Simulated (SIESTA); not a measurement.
Crystal: FePtO2.

```
CELL_PARAMETERS angstrom
2.59525 -1.49605 0.00000
2.59525 1.49605 0.00000
-1.73878 0.00000 6.17159
ATOMIC_POSITIONS crystal
Pt 0.00000 0.00000 0.00000
Fe 0.50000 0.50000 0.50000
O 0.88919 0.88919 0.67099
O 0.11081 0.11081 0.32901
```

The cell comes from a database or a generator and needn't be the stable form of this composition.

```yaml
Program: SIESTA 5.4.2
Task: single point
Functional: PBEsol
Potentials_or_basis: PseudoDojo 0.4 standard (PBEsol files)
Basis: DZP (energy shift 0.003 Ry; two zetas on semicore shells)
Grid_cutoff: 800 Ry
Energy_shift: 0.003 Ry
k_mesh: 10 × 10 × 5
Occupations: fermi-dirac, width 0.05 eV
Spin: collinear spin, ferromagnetic start
Starting_moments: "[0.0, 3.0, 0.0, 0.0] μB"
```

On this cell: pressure -12.4 GPa; largest force 0.435 eV/Å; net moment 3.70 μB per cell; site moments Pt -0.09; Fe +3.50; O +0.15 μB; band gap on the k mesh none (metal or under the smearing width).

The same run follows on a disturbed copy (atoms moved at random, drawn with an rms of 0.05 Å):

```
Pt Fe O
1.0
     2.59525   -1.49605    0.00000
     2.59525    1.49605    0.00000
    -1.73878    0.00000    6.17159
Pt Fe O
1 1 2
Direct
  0.01930 0.99900 0.99914
  0.51575 0.47709 0.49938
  0.88690 0.87917 0.66503
  0.10221 0.10614 0.33417
```

Task: What changes?

Result: The energy (extrapolated to zero smearing) moves by +20.0 meV/atom; pressure -13.3 GPa; largest force 1.065 eV/Å; net moment 3.40 μB per cell; site moments Pt -0.12; Fe +3.30; O +0.11 μB; band gap on the k mesh none (metal or under the smearing width).

Forces in eV/Å, atoms in the order of the input:
```
Pt  -0.434  0.160  0.041
Fe  -0.139  0.392  0.023
O    0.244 -0.215  0.891
O    0.329 -0.338 -0.955
```

Stress tensor (GPa, compression positive):
```
-12.79  -0.07  -0.06
 -0.07 -12.46   0.12
 -0.06   0.12 -14.69
```

Caveats: short orbitals over semicore shells can move pressures by several GPa; the basis of atomic orbitals isn't converged, which shifts pressures, moduli and gaps; a cell with one magnetic atom can't hold antiferromagnetic order, which such compounds often take; semilocal functionals often make such compounds metallic where correlation or magnetic order opens a gap, which also shifts bond lengths.

Of two timed runs behind this (PBEsol single point; inputs of 4 atoms), the shorter took 4.3 min of wall time and the longer 4.4 min, on one thread of Intel Xeon Platinum 8375C (Ice Lake). Launch command: `siesta < FePtO2.fdf > FePtO2.out 2>&1`. The hosts were shared with other jobs, which can slow a run.
